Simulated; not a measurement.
**GdBi: the effect of functional**

GdBi:

```xyz
2
Lattice="0.0000 3.1941 3.1941 3.1941 0.0000 3.1941 3.1941 3.1941 0.0000" Properties=species:S:1:pos:R:3 pbc="T T T"
Bi    3.1941    3.1941    3.1941
Gd    0.0000    0.0000    0.0000
```

The cell is a database's computed one.

Alike in all runs:

```yaml
Program: an electronic-structure code
Task: band structure
Potentials_or_basis: all-electron LAPW, scalar-relativistic
Cutoff: 200 eV (chosen from the basis error)
Basis_error_allowed: 0.001 eV/atom
k_mesh: 7 × 7 × 7
Occupations: fermi-dirac, width 0.05 eV
Spin: collinear spin, ferromagnetic start
Starting_moments: "[0.0, 7.0] μB"
```

One run gave: pressure -0.2 GPa; moment 7.01 μB. Which functional did it use?
A. r2SCAN
B. PBEsol
C. LDA

A.

```tsv
functional	pressure (GPa)	moment (μB)
PBEsol	-2.2	6.98
LDA	-3.8	6.97
r2SCAN	-0.2	7.01
```

Caveats: an open f shell can end in a state above the lowest.

Wall times with 2 atoms in the input: LDA band structure, 24 s; PBEsol band structure, 25 s; r2SCAN band structure, 37 s. They ran on 2 threads of Arm Neoverse V2. Each time covers all that its run computed. The hosts were shared, so the times are rough. The program was a development build.
